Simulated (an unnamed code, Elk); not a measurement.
Ir: a sweep of one setting

```yaml
crystal:
  lattice:
    - [0.00000, 1.91970, 1.91970]
    - [1.91970, 0.00000, 1.91970]
    - [1.91970, 1.91970, 0.00000]
  atoms:
    - { symbol: Ir, position: [0.00000, 0.00000, 0.00000] }
```

The cell comes from COD entry 9008470, which wasn't checked; take it as a given geometry.

Spin–orbit coupling is left out, though it moves levels of the heavy atoms by tenths of an eV or more.

Sphere radii of the base run: Ir 2.36 bohr.

The calculation used Elk 11.2.3 with local patches, DFT, PBE, all-electron APW+lo, Dirac cores, scalar-relativistic bands.

Settings: a Γ-centred 15×15×15 k mesh, Fermi–Dirac smearing of 0.0816 eV, R·Kmax = 8 on the mean sphere radius, lmax = 10, no spin polarisation; the unnamed code's LAPW agrees with Elk's plain run of this crystal in finding no gap (where the two part, Elk's levels and gaps are left out). One setting is then changed at a time.

```csv
smearing,free energy less the base's (meV/atom),Ir 1s below the Fermi level (eV),charge in the sphere of Ir (e),loops,basis size at Γ
Fermi–Dirac 0.0816 eV (base),0.0,76017.61,74.959,18,97
Gaussian 0.0816 eV,8.6,76017.64,74.959,18,97
Fermi–Dirac 0.136 eV,-16.5,76017.57,74.959,18,97
Fermi–Dirac 0.272 eV,-101,76017.51,74.961,18,97
Fermi–Dirac 0.00544 eV,10.6,76017.66,74.959,18,97
```

Wall-clock: unnamed code, 21 s, on one thread of Arm Neoverse N1 or Arm Neoverse V1 (where recorded). Time covers all that its run computed. Some hosts were shared, so times are rough. The unnamed code was a development build.
